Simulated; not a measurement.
**TiS2: band structure with PBEsol**

TiS2:

```
Ti S
1.0
     3.41200    0.00000    0.00000
    -1.70600    2.95488    0.00000
     0.00000    0.00000    5.69500
Ti S
1 2
Direct
  0.00000 0.00000 0.00000
  0.66667 0.33333 0.75000
  0.33333 0.66667 0.25000
```

```
Program             : unnamed code
Task                : band structure
Functional          : PBEsol
Potentials or basis : all-electron LAPW, non-relativistic
Cutoff              : 231 eV (chosen from the basis error)
Basis error allowed : 0.002 eV/atom
k mesh              : 9 × 9 × 5
Occupations         : fermi-dirac, width 0.05 eV
Spin                : no spin polarisation
```

```
Pressure                : -3.4 GPa
Largest force           : 0.246 eV/Å
Band gap along the path : none (metal or under the smearing width)
```

Forces in eV/Å, atoms in the order of the input:
```
Ti   0.000  0.000  0.000
S    0.000  0.000  0.246
S    0.000  0.000 -0.246
```

Stress tensor (GPa, compression positive):
```
-3.93  0.00  0.00
 0.00 -3.93  0.00
 0.00  0.00 -2.36
```

Levels at the corners of the path, in eV from the Fermi level:
```tsv
point	band 16	band 17	band 18	band 19	band 20	band 21	band 22	band 23	band 24
Γ	-2.76	-2.76	0.00	0.10	0.10	0.46	0.46	0.87	3.45
M	-3.71	-2.91	-2.65	-2.62	-1.56	0.19	1.49	1.90	3.67
K	-4.11	-4.11	-2.63	-2.63	-2.32	1.12	1.76	1.76	2.95
Γ	-2.76	-2.76	0.00	0.10	0.10	0.46	0.46	0.87	3.45
A	-2.72	-2.72	-2.46	-0.07	-0.07	0.44	0.44	1.49	3.75
L	-4.49	-2.80	-2.80	-1.23	-1.22	-0.09	1.48	1.87	3.35
H	-4.40	-3.78	-3.03	-2.18	-2.18	1.14	1.43	1.43	3.64
A	-2.72	-2.72	-2.46	-0.07	-0.07	0.44	0.44	1.49	3.75
```

Run time: 21 s on 2 threads of Intel(R) Xeon(R) Processor @ 2.50GHz (Skylake/Cascade Lake), with other jobs on the host, peak memory 0.37 GiB.
